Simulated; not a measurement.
**ScPt: levels along high-symmetry lines**

```
Sc Pt
1.0
     3.28943    0.00000    0.00000
     0.00000    3.28943    0.00000
     0.00000    0.00000    3.28943
Sc Pt
1 1
Direct
  0.50000 0.50000 0.50000
  0.00000 0.00000 0.00000
```

Atoms are numbered in the order listed.

Structure from Materials Project entry mp-892 (possibly hypothetical), not relaxed further.

Spin polarisation is left out, and whether a magnetic state lies lower isn't shown here.

Spin–orbit coupling is left out, though it moves levels of the heavy atoms by tenths of an eV or more.

All numbers below come from DFT, PBE, all-electron LAPW, scalar-relativistic.

Numerical set-up: a Γ-centred 12×12×12 k mesh, Fermi–Dirac smearing of 0.08 eV, basis error target 1 meV/atom, no spin polarisation.

Points in fractions of the reciprocal vectors of this cell: Γ (0, 0, 0), X (0, 0.5, 0), M (0.5, 0.5, 0), R (0.5, 0.5, 0.5). The path joins them by straight lines in the order Γ–X–M–Γ–R–X–R–M; legs that retrace an earlier one aren't tabulated. Energies are in eV from the Fermi level.

Task: List the levels at Γ between -14 and 2 eV.

Result: -7.98, -5.08 (×2), -2.76 (×3), 1.47 (×2).

Task: List the levels at M between -14 and 2 eV.

Result: -5.39, -5.18, -3.78 (×2), -1.55, -0.77, 0.30 (×2), 1.96.

Task: List the levels at R between -14 and 2 eV.

Result: -4.23 (×3), -1.49 (×2), -1.33 (×3).

Task: What is the band gap?

Result: none: with an odd electron count and no spin polarisation the bands can't all be full, a metal in this set-up (spin order or a larger cell could open a gap).

Run time: the run behind this (2 atoms in its input) needed 23 s on one thread of Intel Xeon 6975P-C (Granite Rapids), with a peak memory of 0.51 GiB. Launch command: `dft run input.yaml --threads 1 --pin off --max-ram 2048MiB --backend cpu --events-out ev --progress --plain --runs-dir out`. The host was shared, and the program was a development build.
